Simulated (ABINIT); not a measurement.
# TlCl in ABINIT: the effect of functional

Crystal: TlCl.

```
CELL_PARAMETERS angstrom
3.83400 0.00000 0.00000
0.00000 3.83400 0.00000
0.00000 0.00000 3.83400
ATOMIC_POSITIONS crystal
Tl 0.00000 0.00000 0.00000
Cl 0.50000 0.50000 0.50000
```

Alike in all runs:

| Property | Result |
| --- | --- |
| Program | ABINIT 10.8.3 (patched build) |
| Task | single point |
| Potentials or basis | SPMS NC PBE v1.0 |
| Cutoff | 490 eV |
| k mesh | 6 × 6 × 6 |
| Occupations | fixed |
| Spin | no spin polarisation |

```csv
functional,gap on the mesh (eV),pressure (GPa)
PBEsol,?,?
PBE,2.08,1.1
HSE06,2.71,-0.2
```

Q: What does the run with functional PBEsol give?

A: gap on the mesh 1.92 eV; pressure -1.5 GPa.

Caveats: spin-orbit coupling is left out, which as a rule narrows the gap of such compounds by several tenths of an eV; the potentials were made for another functional, which shifts forces and pressure (some runs); Libxc's HSE differs a little from that of other programs (some runs).

A k mesh can miss the band edges.

Wall time of the runs with 2 atoms in the input: PBE single point, 2.4 s; PBEsol single point, 2.5 s; HSE06 single point, 17 min. They ran on 8 MPI ranks of Arm Neoverse V1. Launch command: `mpirun --bind-to none -np 8 abinit run.abi > log 2>&1`. Each time covers all that its run computed. The hosts were shared with other jobs.
